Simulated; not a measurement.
LiPd: electron density at the nuclei under pressure

```xyz
2
Lattice="2.7670 0.0000 0.0000 -1.3835 2.3963 0.0000 0.0000 0.0000 4.1490" Properties=species:S:1:pos:R:3 pbc="T T T"
Li    1.3835    0.7988    0.0000
Pd    0.0000    0.0000    2.0745
```

Atom numbers follow the list: Li1, Pd2.

The cell is COD entry 1540314, as deposited and not checked against the literature; nothing was relaxed.

Spin polarisation is left out, and whether a magnetic state lies lower isn't shown here.

Computed with DFT, PBEsol, all-electron PAW with datasets made for the crystal, scalar-relativistic.

Numerical set-up: a Γ-centred 14×14×8 k mesh, Fermi–Dirac smearing of 0.05 eV, cutoff 260 eV (chosen by the program for this cell), no spin polarisation.

The contact density is the mean electron density over the nuclear volume; its changes follow the s electrons' response to bonding and compression. Changes below are taken from the unscaled cell, where it is 93.3157 e/Å³ at Li1, 864364 e/Å³ at Pd2.

The datasets are made afresh for each cell, so very small changes are uncertain.

Question: Does compression raise or lower the contact density at Li1?

Answer: It raises it, by 0.11 e/Å³ over the whole range.

Question: Tabulate the changes with volume.

Answer: 
| V/V(cell) | P (GPa) | Δρ(0) Li1 (e/Å³) | Δρ(0) Pd2 (e/Å³) |
| --- | --- | --- | --- |
| 0.9400 | 4.2 | 0.06 | 6.13 |
| 0.9600 | 1.9 | 0.04 | 4.02 |
| 0.9800 | -0.1 | 0.02 | 1.97 |
| 0.9900 | -1.0 | 0.01 | 0.97 |
| 1.0000 | -1.9 | 0.00 | 0.00 |
| 1.0100 | -2.7 | -0.01 | -0.97 |
| 1.0200 | -3.5 | -0.02 | -1.93 |
| 1.0400 | -4.9 | -0.04 | -3.78 |
| 1.0600 | -6.2 | -0.05 | -5.59 |

Time and hardware: 9 timed runs behind this (inputs of 2 atoms) took 16 to 24 s of wall time each (median 18 s), on one thread of Arm Neoverse V1. Launch command: `dft run input.yaml --threads 1 --pin off --max-ram 3072MiB --backend cpu --events-out ev --progress --plain --runs-dir out`. The hosts were shared with other jobs. The program was a development build.
